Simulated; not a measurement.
# Al2Ru under changes of volume

One of the cells (13.740 Å³/atom); the others are scaled copies at fixed shape and fractional positions:

```xyz
6
Lattice="0.0000 3.9898 4.3915 2.3525 0.0000 4.3915 2.3525 3.9898 0.0000" Properties=species:S:1:pos:R:3 pbc="T T T"
Ru    2.3525    3.9898    4.3915
Ru    3.5287    5.9848    6.5873
Al    2.3525    6.6156    4.3915
Al    2.3525    1.3640    4.3915
Al    1.1762    3.3590    2.1958
Al    1.1762    0.6309    2.1958
```

The cell comes from a database or a generator and needn't be the stable form of this composition.

```yaml
Program: an electronic-structure code
Functional: PBE
Potentials_or_basis: built-in PAW
Cutoff: "420 eV (not typed: the program's choice for these potentials)"
k_mesh: 7 × 7 × 7
Occupations: fermi-dirac, width 0.05 eV
Spin: no spin polarisation
```

```csv
volume (Å³/atom),energy over the lowest point (meV/atom),pressure (GPa),largest force (eV/Å)
12.915,55.54,17.0,0.118
13.190,30.57,12.2,0.085
13.465,?,?,?
13.740,3.55,3.9,0.026
14.014,0.00,0.3,0.000
14.289,2.22,-2.9,0.024
14.564,9.64,-5.7,0.047
```

**Question.** What does the run at 13.465 Å³/atom give?

**Answer.** Energy over the lowest point 13.50 meV/atom; pressure 7.8 GPa; largest force 0.054 eV/Å.

Worked out: A Birch-Murnaghan fit of order 3 (a polynomial in V^(-2/3)) to the other rows has its minimum at 14.04 Å³/atom with B0 = V·E''(V) = 170 GPa and B' = 4.3 at fixed shape and positions, which overstates the stiffness. It gives 13.50 meV/atom at 13.465 Å³/atom, against the run's 13.50, and -dE/dV = 7.8 GPa, against 7.8.

Energies are extrapolated to zero smearing.

Run times: 7 timed runs behind this (PBE single point; inputs of 6 atoms) took 4 to 5.7 s of wall time each (median 4.5 s), on 2 threads of Arm Neoverse V1. Launch command: `dft run input.yaml --threads 2 --pin off --max-ram 5120MiB --backend cpu --events-out ev --progress --plain --runs-dir out`. The hosts were shared, so the times are rough. The program was a development build.
